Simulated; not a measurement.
## InP: random displacements

Level of theory: DFT r2SCAN, scalar-relativistic, plane waves, PAW. Settings: plane waves to 500 eV, k-mesh 6×6×6 (Γ-centred), Gaussian smearing 0.05 eV. No spin polarisation. Energies are free energies at this smearing, counted from the undisturbed cell; pressure is positive in compression.

The undisturbed cell (as given, not relaxed at this level):

```
In P
1.0
     5.86100    0.00000    0.00000
     0.00000   -5.86100    0.00000
     0.00000    0.00000   -5.86100
In P
4 4
Cartesian
  0.0000 -2.9305 -2.9305
  2.9305 0.0000 -2.9305
  2.9305 -2.9305 0.0000
  0.0000 0.0000 0.0000
  4.3957 -4.3957 -4.3957
  1.4652 -1.4652 -4.3957
  1.4652 -4.3957 -1.4652
  4.3957 -1.4652 -1.4652
```

The atoms are displaced (Å, in the unstrained cell):

| atom | ux | uy | uz |
| --- | --- | --- | --- |
| In1 | 0.388 | -0.359 | 0.097 |
| In2 | -0.141 | 0.069 | 0.688 |
| In3 | -0.099 | -0.203 | -0.276 |
| In4 | 0.162 | 0.120 | 0.005 |
| P5 | -0.263 | 0.139 | -0.029 |
| P6 | -0.138 | 0.041 | 0.007 |
| P7 | -0.223 | 0.592 | -0.216 |
| P8 | 0.313 | -0.398 | -0.277 |

Strain (Voigt, engineering shear): (0.0343, -0.0446, -0.0343, -0.0371, 0.0359, -0.0119).

(1) What are the energy change, the stress and the forces?

Results:

(1) ΔE = 2452.6 meV/atom; stress (xx, yy, zz, yz, xz, xy; compression positive) (28.47, 11.38, 41.38, -16.47, 32.32, -16.10) GPa.
```tsv
atom	Fx (eV/Å)	Fy	Fz
In1	-32.16	17.77	-42.71
In2	1.37	-1.52	-2.53
In3	3.01	2.68	2.78
In4	-2.12	-0.20	-0.12
P5	1.17	-1.57	0.84
P6	1.84	0.18	0.17
P7	29.90	-20.77	39.28
P8	-3.02	3.42	2.30
```

Cost: 1 run of about 2.6 core-minutes, on Intel Xeon 6975P-C (Granite Rapids) (shared hosts).